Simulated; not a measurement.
# Y3SbO7: ¹⁷O NMR of the central transition

Cell: a Materials Project structure (computed, not necessarily an observed phase), taken as it stands.

```cif
data_Y3SbO7
_symmetry_space_group_name_H-M 'Cmcm'
_symmetry_Int_Tables_number 63
_cell_length_a 7.4196
_cell_length_b 10.4971
_cell_length_c 7.4575
_cell_angle_alpha 90.000
_cell_angle_beta 90.000
_cell_angle_gamma 90.000
loop_
_atom_site_label
_atom_site_type_symbol
_atom_site_symmetry_multiplicity
_atom_site_Wyckoff_symbol
_atom_site_fract_x
_atom_site_fract_y
_atom_site_fract_z
Y1 Y 4 b 0.5000 0.0000 0.0000
Y3 Y 8 g 0.7343 0.7345 0.7500
Sb Sb 4 a 0.0000 0.0000 0.0000
O9 O 4 c 0.5000 0.8626 0.7500
O11 O 4 c 0.5000 0.1300 0.7500
O13 O 4 c 0.5000 0.5680 0.7500
O15 O 16 h 0.1962 0.1244 0.0300
```

One atom of each set is listed; the run and its k-mesh use a cell of 22 atoms with edges of 6.43, 6.43, 7.46 Å.

Method: Kohn–Sham DFT, PBE, plane waves and PAW, scalar-relativistic, 420 eV cutoff, Γ-centred 4×4×3 k-points, Fermi–Dirac smearing 0.02 eV.

¹⁷O has I = 5/2 and Q = -25.58 mb (Pyykkö 2018); at 35.2 T its Larmor frequency is ν₀ = 203.3 MHz. Only the quadrupole interaction is simulated: positions count from each site's isotropic chemical shift, and J coupling is left out, as are shift anisotropy and dipolar coupling, which fast spinning averages.

Question: Simulate the second-order pattern (fast magic-angle spinning, Gaussian broadening 0.08 kHz) of site O15 (1 Sb at 1.97 Å, 2 Y at 2.27–2.40 Å; also 1 Y at 2.61 Å).

Answer: The calculation gives C_Q = -4.75 MHz and η = 0.17, so ν_Q = 0.712 MHz and the centre of gravity lies at -3.30 ppm (-0.671 kHz).

(offset (kHz), height): (-1.749, 0), (-1.706, 1), (-1.663, 4), (-1.619, 6), (-1.576, 7), (-1.533, 7), (-1.490, 7), (-1.447, 8), (-1.404, 8), (-1.360, 8), (-1.317, 8), (-1.274, 8), (-1.231, 9), (-1.188, 10), (-1.145, 20), (-1.102, 40), (-1.058, 58), (-1.015, 77), (-0.972, 86), (-0.929, 74), (-0.886, 63), (-0.843, 57), (-0.799, 54), (-0.756, 52), (-0.713, 52), (-0.670, 52), (-0.627, 52), (-0.584, 53), (-0.540, 55), (-0.497, 59), (-0.454, 64), (-0.411, 72), (-0.368, 88), (-0.325, 100), (-0.282, 89), (-0.238, 73), (-0.195, 54), (-0.152, 24), (-0.109, 4), (-0.066, 0)

At O15 V_zz points along its shortest bond, to Sb (within 12°).

The largest force is 0.4 eV/Å, so the atoms aren't at the calculated equilibrium and relaxing them would move these values. Without spin–orbit coupling (the program notes it for Sb and Y) the gradients can shift by some per cent, and by up to a factor of two, as the program warns.

Time and hardware: the run behind this (22 atoms in its input) took 35 s (wall time) on one thread of AMD EPYC 9R14 (Zen 4). Launch command: `dft run input.yaml --threads 1 --pin off --max-ram 2560MiB --backend cpu --events-out ev --progress --plain --runs-dir out`. The host was shared with other jobs. The program was a development build.
